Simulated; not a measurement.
Structure: ScCuS2 (started from an entry of an open crystallographic database), at its r2SCAN minimum. It is trigonal, P3m1 (No. 156); a = 3.734 Å, c = 5.998 Å in the conventional setting, 18.10 Å³ an atom. Sc is surrounded by 6 S at 2.54–2.66 Å; Cu is surrounded by 4 S at 2.26–2.31 Å; S is surrounded by 1 Cu at 2.26 Å and 3 Sc at 2.54 Å; S is surrounded by 3 Cu at 2.31 Å and 3 Sc at 2.66 Å.

```cif
data_structure
_symmetry_space_group_name_H-M 'P3m1'
_symmetry_Int_Tables_number 156
_cell_length_a 3.7337
_cell_length_b 3.7337
_cell_length_c 5.9984
_cell_angle_alpha 90.000
_cell_angle_beta 90.000
_cell_angle_gamma 120.000
_cell_volume 72.42
loop_
_atom_site_label
_atom_site_type_symbol
_atom_site_symmetry_multiplicity
_atom_site_Wyckoff_symbol
_atom_site_fract_x
_atom_site_fract_y
_atom_site_fract_z
_atom_site_occupancy
Sc1 Sc 1 a 0.00000 0.00000 0.00232 1
Cu1 Cu 1 b 0.33333 0.66667 0.40127 1
S1 S 1 b 0.33333 0.66667 0.77797 1
S2 S 1 c 0.66667 0.33333 0.26124 1
```

5 runs of a PAW code on this cell differ in the functional (and in the settings that go with it). Levels are in eV from each run's valence top; v1 is the last filled band, c1 the first empty one.

Run A, mean stress +1.2 GPa (compression positive):

| point | v2 | v1 | c1 | c2 |
| --- | --- | --- | --- | --- |
| Γ | 0.00 | 0.00 | 1.51 | 1.51 |
| M | -1.82 | -1.32 | 1.16 | 2.55 |
| K | -1.55 | -1.27 | 1.90 | 2.32 |

Run B, mean stress +0.9 GPa (compression positive):

| point | v2 | v1 | c1 | c2 |
| --- | --- | --- | --- | --- |
| Γ | 0.00 | 0.00 | 2.68 | 2.68 |
| M | -2.19 | -1.62 | 2.16 | 3.93 |
| K | -1.95 | -1.58 | 3.12 | 3.58 |

Run C, mean stress +0.8 GPa (compression positive):

| point | v2 | v1 | c1 | c2 |
| --- | --- | --- | --- | --- |
| Γ | 0.00 | 0.00 | 3.37 | 3.37 |
| M | -2.25 | -1.67 | 2.85 | 4.64 |
| K | -2.01 | -1.63 | 3.82 | 4.29 |

Run D, mean stress -5.8 GPa (compression positive):

| point | v2 | v1 | c1 | c2 |
| --- | --- | --- | --- | --- |
| Γ | 0.00 | 0.00 | 1.44 | 1.44 |
| M | -1.90 | -1.38 | 1.08 | 2.49 |
| K | -1.63 | -1.32 | 1.82 | 2.26 |

Run E, mean stress 0.0 GPa (compression positive):

| point | v2 | v1 | c1 | c2 |
| --- | --- | --- | --- | --- |
| Γ | 0.00 | 0.00 | 1.74 | 1.74 |
| M | -1.80 | -1.31 | 1.38 | 2.82 |
| K | -1.51 | -1.26 | 2.15 | 2.57 |

Task: Match the runs to LDA, PBE, r2SCAN, HSE06, PBE0.

Result: A is PBE, B is HSE06, C is PBE0, D is LDA, E is r2SCAN. In order of the gap: LDA 0.77, PBE 0.85, r2SCAN 1.08, HSE06 1.88, PBE0 2.56 eV. The stress vanishes for r2SCAN, which relaxed the cell.

The values are computed, spin-unpolarised, and not measurements.

The program warns that its thresholds are loose for a hybrid's stress.

The meshes of the hybrids are coarse, so their gaps aren't converged to the digits shown.

Wall time of the runs with 4 atoms in the input: LDA single point, 4 s; PBE band structure, 5.8 s; r2SCAN single point, 8.8 s; PBE relaxation, 21 s; r2SCAN relaxation, 40 s; PBE0 single point, 90 s; HSE06 single point, 91 s. They ran on 2 threads (processor not recorded). Launch command: `dft run input.yaml --threads 2 --pin off --max-ram 2211MiB --backend cpu --events-out ev --progress --plain --runs-dir out`. This isn't a like-for-like benchmark. The program was a development build.
